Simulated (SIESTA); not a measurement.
HgS under changes of volume

One of the cells (25.047 Å³/atom); the others are scaled copies at fixed shape and fractional positions:

```
CELL_PARAMETERS angstrom
0.00000 2.92585 2.92585
2.92585 0.00000 2.92585
2.92585 2.92585 0.00000
ATOMIC_POSITIONS crystal
Hg 0.00000 0.00000 0.00000
S 0.75000 0.75000 0.75000
```

Measurements of this composition are mostly on another form, of space group No. 152.

```yaml
Program: SIESTA 5.4.2
Functional: PBE
Potentials_or_basis: SG15 1.2 (PBE files) or PseudoDojo by element
Basis: DZP (energy shift 0.003 Ry; two zetas on semicore shells)
Grid_cutoff: 800 Ry
Energy_shift: 0.003 Ry
k_mesh: 8 × 8 × 8
Occupations: fermi-dirac, width 0.05 eV
Spin: no spin polarisation
```

| volume (Å³/atom) | energy over the lowest point (meV/atom) | pressure (GPa) | gap on the mesh (eV) |
| --- | --- | --- | --- |
| 23.544 | 80.06 | 9.4 | 1.58 |
| 24.045 | 53.89 | 7.4 | 1.52 |
| 24.546 | 33.55 | 5.7 | 1.47 |
| 25.047 | ? | ? | ? |
| 25.548 | 7.80 | 2.5 | 1.35 |
| 26.049 | 2.00 | 1.2 | 1.30 |
| 26.550 | 0.00 | 0.1 | 1.24 |

What does the run at 25.047 Å³/atom give?

Energy over the lowest point 18.21 meV/atom; pressure 4.1 GPa; gap on the mesh 1.41 eV.

Worked out: A Birch-Murnaghan fit of order 3 (a polynomial in V^(-2/3)) to the other rows has its minimum at 26.55 Å³/atom with B0 = V·E''(V) = 64 GPa and B' = 3.4. It gives 18.28 meV/atom at 25.047 Å³/atom, against the run's 18.21, and -dE/dV = 4.1 GPa, against 4.1. A straight line through the other rows of the gap, of slope -2.82 eV per unit of ln V (its deformation potential), gives 1.41 eV, against the run's 1.41.

Energies are extrapolated to zero smearing.

Caveats: spin-orbit coupling is left out, which moves the levels of the heavy elements; the basis of atomic orbitals isn't converged, which shifts pressures, moduli and gaps.

A mesh can miss the band edges.

Timing: 7 timed runs behind this (PBE single point; inputs of 2 atoms) needed 23 to 25 s of wall time each (median 24 s), on one thread of Arm Neoverse V1. Launch command of the longest: `siesta HgS.fdf > HgS.out 2>&1`. The hosts were shared, so the times are rough.
